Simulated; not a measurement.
TaC under uniaxial strain: field gradients at the nuclei

Cell: a COD entry, whose atoms a relaxation with PBE at fixed cell left in place.

```
CELL_PARAMETERS angstrom
0.00000 2.24500 2.24500
2.24500 0.00000 2.24500
2.24500 2.24500 0.00000
ATOMIC_POSITIONS crystal
Ta 0.00000 0.00000 0.00000
C 0.50000 0.50000 0.50000
```

Atom numbers follow the list; atoms alike are taken as one site, whose name carries the number of the first.

All values are calculated (DFT, PBE, plane waves and PAW, scalar-relativistic, collinear spin, 420 eV cutoff, Γ-centred 18×18×18 k-points, Fermi–Dirac smearing 0.05 eV), not measured. Start moments as typed (μB): 1 on each Ta, none on the rest.

The cell is stretched along z (the third Cartesian axis of the run's cell), x and y held, and the ions relax again each time.

```
strain along z (%)  Ta: V along z (10²¹ V/m²)  C: V along z (10²¹ V/m²)
                -3                          ?                         ?
                -2                     -10.08                     -0.39
                -1                      -4.92                     -0.19
                 0                       0.00                      0.00
                +1                       4.68                      0.19
                +2                       9.15                      0.36
                +3                      13.42                      0.53
```

**Question.** Estimate the row at -3 % from the others.

**Answer.** Ta: -15.46; C: -0.58. Worked for Ta: a straight line through the other 6 rows has a slope of 4.697 × 10²¹ V/m² per per cent of strain and gives -14.40 at -3 %, against -15.46 from the run; over all rows the step per per cent runs from 5.38 at the compressed end to 4.28 at the stretched end, so the response isn't a straight line. For 181Ta that is 360 MHz of C_Q per per cent. Worked for C: a straight line through the other 6 rows has a slope of 0.184 × 10²¹ V/m² per per cent of strain and gives -0.56 at -3 %, against -0.58 from the run, so the response is nearly linear here. Without strain Ta and C sit on a cubic site without a gradient, so the whole gradient comes from the strain.

The start moments die out, and the run ends without spin.

Time and hardware: 7 timed runs behind this (inputs of 2 atoms) took 16 to 39 s of wall time each (median 34 s), on one thread of Intel Xeon Platinum 8259CL (Skylake/Cascade Lake). Launch command: `dft run input.yaml --threads 1 --pin off --max-ram 3072MiB --backend cpu --events-out ev --progress --plain --runs-dir out`. The hosts were shared, and the program was a development build.
